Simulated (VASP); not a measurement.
**Si in VASP: one cell, several levels of theory**

Aim: gap, levels, forces and stress of Si built on the diamond prototype, under -0.5 % equal strain in all directions at fixed geometry. Runs: PBE, r2SCAN. The results are then set beside those of the unnamed code for the same cell.

Code: VASP 6.6.1. PAW datasets, plane waves. The values are computed, spin-unpolarised, and not measurements.

### 1 The structure to begin with

The cell comes from an earlier relaxation with r2SCAN in another program.

It is cubic, Fd-3m (No. 227); conventional cell a = 5.417 Å, 19.87 Å³ an atom. Around Si lie 4 Si at 2.35 Å.

Structure file:

```xyz
2
Lattice="0.0000 2.7085 2.7085 2.7085 0.0000 2.7085 2.7085 2.7085 0.0000" Properties=species:S:1:pos:R:3 pbc="T T T"
Si    0.0000    0.0000    0.0000
Si    1.3543    1.3543    1.3543
```

### 2 PBE

The input, INCAR:

```
ENCUT = 520.000000
SIGMA = 0.020000
EDIFF = 1.00e-07
GGA = PE
PREC = Accurate
IBRION = -1
ISIF = 2
ISMEAR = -1
NBANDS = 11
NELM = 120
NSW = 0
LASPH = .TRUE.
LCHARG = .FALSE.
LWAVE = .FALSE.
LREAL = .FALSE.
```

The input, KPOINTS:

```
KPOINTS created by Atomic Simulation Environment
0
Gamma
8 8 8
0 0 0
```

The input, KPOINTS_OPT:

```
special points
7
Reciprocal
0.0000000000 0.0000000000 0.0000000000 1
0.5000000000 0.0000000000 0.5000000000 1
0.6250000000 0.2500000000 0.6250000000 1
0.3750000000 0.3750000000 0.7500000000 1
0.5000000000 0.5000000000 0.5000000000 1
0.5000000000 0.2500000000 0.7500000000 1
0.0000000000 0.4218750000 0.4218750000 1
```

The input, POSCAR:

```
Si
 1.0000000000000000
     0.0000000000000000    2.7085083012000002    2.7085083012000002
     2.7085083012000002    0.0000000000000000    2.7085083012000002
     2.7085083012000002    2.7085083012000002    0.0000000000000000
 Si
   2
Cartesian
  0.0000000000000000  0.0000000000000000  0.0000000000000000
  1.3542541506000001  1.3542541506000001  1.3542541506000001
```

Potentials: the recommended PBE PAW datasets, 8 valence electrons in the neutral cell.

Run with:

```
> mpirun -np 1 vasp_std
```

### 3 r2SCAN

The input, INCAR:

```
ENCUT = 520.000000
SIGMA = 0.010000
EDIFF = 1.00e-07
ALGO = Normal
METAGGA = R2SCAN
PREC = Accurate
IBRION = -1
ISIF = 2
ISMEAR = 0
NBANDS = 11
NELM = 120
NSW = 0
LASPH = .TRUE.
LCHARG = .FALSE.
LWAVE = .FALSE.
LREAL = .FALSE.
```

KPOINTS is that of step 2.

KPOINTS_OPT is that of step 2.

POSCAR is that of step 2.

What does the calculation give? Wanted: for each run, gap; pressure; the unnamed code: gap; the unnamed code: pressure.

As calculated:

```
 level  gap (eV)  pressure (GPa)  unnamed: gap (eV)  unnamed: pressure (GPa)
   PBE      0.56            2.70              0.56                    2.78
r2SCAN      0.76            1.27              0.74                    1.51
```

**Reading.** The gap spans 0.56 eV (PBE) to 0.76 eV (r2SCAN). The pressure is highest with PBE (2.7 GPa) and lowest with r2SCAN (1.3 GPa), which orders the cells that they would relax to. The two programs agree on the gap within 0.03 eV, far less than the spread between functionals. The two codes have different PAW datasets and cutoffs.

**Sources of the measured values.**

Silicon, diamond-cubic phase (Si-I, Fd-3m): measured properties

Q: What are the lattice dimensions?
A: X-ray diffraction at room temperature on 99.999% pure silicon compressed in helium gives a zero-pressure volume of 20.021 ± 0.001 Å³ per atom from a Vinet fit [2]. A Birch–Murnaghan fit to the same data gives about 0.01 Å³ less [2], so the choice of equation outweighs the quoted error. EXAFS on a reference crystal gives a Si–Si distance of 2.355 ± 0.003 Å [8]. A static calculation omits zero-point expansion, which enlarges the volume by roughly 0.5%; thermal expansion up to room temperature adds much less.

Q: How stiff is the crystal?
A: Phonon imaging of an undoped [100] platelet at ambient conditions gives C₁₁ = 165.7, C₁₂ = 63.9 and C₄₄ = 79.5 GPa, from a fit that leaves out the undetected fast transverse mode [6]. At 7.75 GPa the constants are 196.9, 104 and 80 GPa [6]. The ambient set implies a bulk modulus near 98 GPa, the usual value. The Vinet fit gives 101.5 ± 0.3 GPa with a pressure derivative of 3.43 ± 0.05 [2]; this derivative is unusually low (about 4.2 is usual), and since the two parameters are correlated, they are best used together. For the third-order combination C₁₁₁ + 2C₁₁₂, phonon imaging gives −1860 GPa, beside −1854 and −1729 GPa quoted from earlier experiments [6].

Q: What is the band gap?
A: The indirect optical gap is 1.1230 ± 0.0023 eV at 293 K, measured by transmittance on a non-irradiated, high-resistivity phosphorus-doped crystal [1]. It is the intercept of a straight line fitted to the square root of the absorption coefficient between 1.2 and 1.3 eV [1], so it still contains phonon and exciton energies. Electron–phonon coupling places the gap below that of a static lattice: zero-point motion lowers it by roughly 0.06 eV, and warming to room temperature by roughly another 0.05 eV.

Q: What other spectroscopic values are there?
A: Second-derivative ellipsometry at room temperature places the E₁ and E₂ critical points at 3.4 and 4.3 eV; the silicon wafer lay under a suboxide layer, and the source assigns both features to the wafer [4]. The refractive index, derived from reflectance, is 3.476 ± 0.014 at 1543 nm and 3.441 ± 0.025 at 2140 nm [3]. At 2504 and 3011 nm it is 3.31 and 3.30, each ± 0.16 [3]; this apparent drop lies within the error and should not be read as dispersion. The Raman line of a silicon substrate beneath ReS₂ lies at 520.7 cm⁻¹ at room temperature [5]. In photoemission from clean p-type Si(100), the Si 2p level lies 98.90 ± 0.05 eV below the valence-band edge, which was found by linear extrapolation [7].

Q: Up to what pressure does this phase persist?
A: On compression in helium at room temperature, diffraction peaks of the β-tin and Imma phases appear at 13.1 GPa, alongside those of the diamond phase [2]. This is an onset on loading, and the equilibrium transition pressure may be lower.

Sources

[1] "Influence of radiation damage on the absorption of near-infrared light in silicon" (2019, arXiv:1905.03874)
[2] "Quasi-hydrostatic equation of state of silicon up to 1 megabar at ambient temperature" (2019, doi:10.1038/s41598-019-51931-1)
[3] "Tunable Optical Coherence Tomography in the Infrared Range Using Visible Photons" (2017, arXiv:1710.02343)
[4] "Investigation of physical and electrical properties of a suboxide layer at Si/Si-hexafluoride interface" (2024, doi:10.1038/s41598-024-63377-1)
[5] "Raman vibrational spectra of bulk to monolayer ReS2 with lower symmetry" (2015, arXiv:1502.02835)
[6] "Equation of State, Stability, Anisotropy and Nonlinear Elasticity of Diamond-Cubic (ZB) Silicon by Phonon Imaging at High Pressure" (2010, arXiv:1007.2730)
[7] "Effects of Annealing Ambient on the Characteristics of LaAlO3 Films Grown by Atomic Layer Deposition" (2017, doi:10.1186/s11671-017-1889-z)
[8] "High resolution scanning tunnelling microscopy and extended x-ray-absorption fine structure study of the (533) silicide structure on Cu(001)" (2013, arXiv:1308.2076)

Wall times with 2 atoms in the input: PBE single point, 14 s; r2SCAN single point, 37 s. They ran on one MPI rank of Intel Xeon Platinum 8488C. This isn't a like-for-like benchmark. The hosts were shared with other jobs.
